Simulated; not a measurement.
Input, command and steps of a relaxation.

```yaml
crystal:
  lattice:
    - [3.3898523588, 1.9571321719, 6.107274007]
    - [-3.3898523588, 1.9571321719, 6.107274007]
    - [0.0, -3.9142643437, 6.1072740071]
  atoms:
    - { symbol: Na, position: [0.8044754469, 0.8044754469, 0.8044754469] }
    - { symbol: Na, position: [0.5, 0.5, 0.5] }
    - { symbol: Na, position: [0.1955245531, 0.1955245531, 0.1955245531] }
    - { symbol: "Y", position: [0.0, 0.0, 0.0] }
    - { symbol: Cl, position: [0.2318861463, 0.6210226608, 0.8927265065] }
    - { symbol: Cl, position: [0.8927265065, 0.2318861463, 0.6210226608] }
    - { symbol: Cl, position: [0.6210226608, 0.8927265065, 0.2318861463] }
    - { symbol: Cl, position: [0.3789773392, 0.1072734935, 0.7681138537] }
    - { symbol: Cl, position: [0.1072734935, 0.7681138537, 0.3789773392] }
    - { symbol: Cl, position: [0.7681138537, 0.3789773392, 0.1072734935] }
basis:
  ecutwfc: 420
kpoints:
  mp_grid: { grid: [6, 6, 6] }
hamiltonian:
  xc: pbe
scf:
  occupations: { method: gaussian, width: 0.02 }
output:
  forces: true
  stress: true
  eigenvalues: true
relax:
  adjacent_minimum: "off"
  f_tol: 0.01
  max_steps: 30
  cell: { stress_tol: 0.1, fix: [volume] }
```

```bash
dft run input.yaml --threads 2 --pin off --max-ram 5120MiB --backend cpu --events-out ev --progress --plain --runs-dir out
```

The calculation used DFT PBE, scalar-relativistic, plane waves, PAW.

The volume is held at 0.88 times that of the relaxed cell.

Of 6 frames 5 are shown, positions in Å and forces in eV/Å; the SCF threshold varies from step to step. Steps run on the plane waves of an earlier cell, with a Pulay correction in the pressure. The basis is chosen afresh for the last frame, the zero of the energies, and at times for earlier ones too; energy and pressure step there, also at an unchanged geometry.

```xyz
10
Lattice="3.3899 1.9571 6.1073 -3.3899 1.9571 6.1073 0.0000 -3.9143 6.1073" Properties=species:S:1:pos:R:3:forces:R:3 pbc="T T T" step=1 free_energy_over_end_meV_per_atom=1.20 pressure_GPa=3.83
Na    0.0000    0.0000   14.7395    0.0000    0.0000    0.0096
Na    0.0000    0.0000    9.1609    0.0000    0.0000    0.0000
Na    0.0000    0.0000    3.5824    0.0000    0.0000   -0.0096
Y     0.0000    0.0000    0.0000    0.0000    0.0000    0.0000
Cl   -1.3191   -1.8251   10.6611    0.1534    0.0241   -0.0600
Cl    2.2402   -0.2298   10.6611   -0.0975    0.1208   -0.0600
Cl   -0.9210    2.0549   10.6611   -0.0558   -0.1449   -0.0600
Cl    0.9210   -2.0549    7.6607    0.0558    0.1449    0.0600
Cl   -2.2402    0.2298    7.6607    0.0975   -0.1208    0.0600
Cl    1.3191    1.8251    7.6607   -0.1534   -0.0241    0.0600
10
Lattice="3.3932 1.9591 6.0952 -3.3932 1.9591 6.0952 0.0000 -3.9181 6.0952" Properties=species:S:1:pos:R:3:forces:R:3 pbc="T T T" step=2 free_energy_over_end_meV_per_atom=1.02 pressure_GPa=3.10
Na    0.0000    0.0000   14.7411    0.0000    0.0000   -0.0063
Na    0.0000    0.0000    9.1428    0.0000    0.0000    0.0000
Na    0.0000    0.0000    3.5446    0.0000    0.0000    0.0063
Y     0.0000    0.0000    0.0000    0.0000    0.0000    0.0000
Cl   -1.2764   -1.8244   10.6495   -0.1334   -0.0204    0.0634
Cl    2.2182   -0.1932   10.6495    0.0844   -0.1054    0.0634
Cl   -0.9418    2.0176   10.6495    0.0491    0.1257    0.0634
Cl    0.9418   -2.0176    7.6361   -0.0491   -0.1257   -0.0634
Cl   -2.2182    0.1932    7.6361   -0.0844    0.1054   -0.0634
Cl    1.2764    1.8244    7.6361    0.1334    0.0204   -0.0634
10
Lattice="3.3857 1.9547 6.1222 -3.3857 1.9547 6.1222 0.0000 -3.9095 6.1222" Properties=species:S:1:pos:R:3:forces:R:3 pbc="T T T" step=3 free_energy_over_end_meV_per_atom=0.11 pressure_GPa=3.41
Na    0.0000    0.0000   14.7949    0.0000    0.0000    0.0132
Na    0.0000    0.0000    9.1833    0.0000    0.0000    0.0000
Na    0.0000    0.0000    3.5717    0.0000    0.0000   -0.0132
Y     0.0000    0.0000    0.0000    0.0000    0.0000    0.0000
Cl   -1.2922   -1.8203   10.6944   -0.0050   -0.0019    0.0060
Cl    2.2225   -0.2089   10.6944    0.0042   -0.0034    0.0060
Cl   -0.9304    2.0292   10.6944    0.0008    0.0053    0.0060
Cl    0.9304   -2.0292    7.6722   -0.0008   -0.0053   -0.0060
Cl   -2.2225    0.2089    7.6722   -0.0042    0.0034   -0.0060
Cl    1.2922    1.8203    7.6722    0.0050    0.0019   -0.0060
10
Lattice="3.3825 1.9529 6.1338 -3.3825 1.9529 6.1338 0.0000 -3.9058 6.1338" Properties=species:S:1:pos:R:3:forces:R:3 pbc="T T T" step=4 free_energy_over_end_meV_per_atom=0.07 pressure_GPa=3.41
Na    0.0000    0.0000   14.8282    0.0000    0.0000    0.0138
Na    0.0000    0.0000    9.2006    0.0000    0.0000    0.0000
Na    0.0000    0.0000    3.5731    0.0000    0.0000   -0.0138
Y     0.0000    0.0000    0.0000    0.0000    0.0000    0.0000
Cl   -1.2904   -1.8192   10.7160    0.0005   -0.0018    0.0014
Cl    2.2206   -0.2080   10.7160    0.0013    0.0014    0.0014
Cl   -0.9302    2.0271   10.7160   -0.0019    0.0005    0.0014
Cl    0.9302   -2.0271    7.6853    0.0019   -0.0005   -0.0014
Cl   -2.2206    0.2080    7.6853   -0.0013   -0.0014   -0.0014
Cl    1.2904    1.8192    7.6853   -0.0005    0.0018   -0.0014
10
Lattice="3.3754 1.9488 6.1598 -3.3754 1.9488 6.1598 0.0000 -3.8975 6.1598" Properties=species:S:1:pos:R:3:forces:R:3 pbc="T T T" step=6 free_energy_over_end_meV_per_atom=0.00 pressure_GPa=3.37
Na    0.0000    0.0000   14.9156    0.0000    0.0000    0.0030
Na    0.0000    0.0000    9.2397    0.0000    0.0000    0.0000
Na    0.0000    0.0000    3.5638    0.0000    0.0000   -0.0030
Y     0.0000    0.0000    0.0000    0.0000    0.0000    0.0000
Cl   -1.2838   -1.8210   10.7647    0.0001    0.0014    0.0005
Cl    2.2189   -0.2013   10.7647   -0.0013   -0.0006    0.0005
Cl   -0.9351    2.0223   10.7647    0.0012   -0.0008    0.0005
Cl    0.9351   -2.0223    7.7148   -0.0012    0.0008   -0.0005
Cl   -2.2189    0.2013    7.7148    0.0013    0.0006   -0.0005
Cl    1.2838    1.8210    7.7148   -0.0001   -0.0014   -0.0005
```

The run took 65 s on 2 threads of Arm Neoverse V2 (shared host), peak memory 0.75 GiB.